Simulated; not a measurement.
Clean, relaxed (100) surface of TaC, space group Fm-3m (No. 225) (top face towards +c; held atoms: 1, 2, 3, 4, 5, 6, 7, 8):

```yaml
crystal:
  lattice:
    - [6.28552, 0.00000, 0.00000]
    - [0.00000, 6.28552, 0.00000]
    - [0.00000, 0.00000, 20.44454]
  atoms:
    - { symbol: Ta, position: [0.25000, 0.25000, 0.39130] }
    - { symbol: Ta, position: [0.25000, 0.75000, 0.39130] }
    - { symbol: Ta, position: [0.75000, 0.25000, 0.39130] }
    - { symbol: Ta, position: [0.75000, 0.75000, 0.39130] }
    - { symbol: C, position: [0.50000, 0.50000, 0.39130] }
    - { symbol: C, position: [0.50000, 0.00000, 0.39130] }
    - { symbol: C, position: [0.00000, 0.50000, 0.39130] }
    - { symbol: C, position: [0.00000, 0.00000, 0.39130] }
    - { symbol: Ta, position: [0.50000, 0.50000, 0.49717] }
    - { symbol: Ta, position: [0.50000, 0.00000, 0.49717] }
    - { symbol: Ta, position: [0.00000, 0.50000, 0.49717] }
    - { symbol: Ta, position: [0.00000, 0.00000, 0.49717] }
    - { symbol: C, position: [0.75000, 0.75000, 0.49559] }
    - { symbol: C, position: [0.75000, 0.25000, 0.49559] }
    - { symbol: C, position: [0.25000, 0.75000, 0.49559] }
    - { symbol: C, position: [0.25000, 0.25000, 0.49559] }
    - { symbol: Ta, position: [0.75000, 0.75000, 0.59912] }
    - { symbol: Ta, position: [0.75000, 0.25000, 0.59912] }
    - { symbol: Ta, position: [0.25000, 0.75000, 0.59912] }
    - { symbol: Ta, position: [0.25000, 0.25000, 0.59912] }
    - { symbol: C, position: [0.00000, 0.00000, 0.60920] }
    - { symbol: C, position: [0.00000, 0.50000, 0.60920] }
    - { symbol: C, position: [0.50000, 0.00000, 0.60920] }
    - { symbol: C, position: [0.50000, 0.50000, 0.60920] }
```

The calculation used an electronic-structure code, DFT PBE+D3(BJ), scalar-relativistic, plane waves, PAW. Settings: cutoff 420 eV, Γ-centred mesh 3×3×1 on the computed 29-atom cell, Gaussian smearing of 0.10 eV; no spin polarisation. A dipole correction removes the field between periodic images along c.

CHF3 is put on the top face, one molecule per 39.5 Å², and relaxed from 2 starts; the cell is lengthened along c to keep the vacuum. E_ads is per molecule, from the clean relaxed slab and the free relaxed molecule; negative means bound; no zero-point or thermal terms, forces under 0.04 eV/Å, and the free molecule is spin-polarised where open-shell. Heights count from the highest slab atom. Δp counts per cell along +c.

```tsv
start	E_ads (eV)	molecule	lowest atom's height (Å)	shortest contact	Δφ top (eV)	Δp (e·Å)
flat, lowest atom F over a top C site	-0.20	whole	2.68	F–Ta 2.89 Å	-1.57	+0.340
random tilt, lowest atom H over a bridge Ta-C site	-0.33	whole	2.43	H–C 2.56 Å	+0.10	-0.023
```

Each end is the local minimum that its start leads to.

Wall times, where recorded: PBE+D3(BJ) cell relaxation (2 atoms), 4.9 s; PBE+D3(BJ) single point (3 runs, 5 to 29 atoms), 3.4 to 30 s each; PBE+D3(BJ) relaxation (3 runs, 24 to 29 atoms), 48 s to 16 min each. They ran on 4 threads of various Arm Neoverse and Intel Xeon processors. Launch command of the longest: `dft run input.yaml --threads 4 --pin off --max-ram 10240MiB --backend cpu --events-out ev --progress --plain --runs-dir out`. Each time covers all that its run computed. The hosts were shared, and the program was a development build.
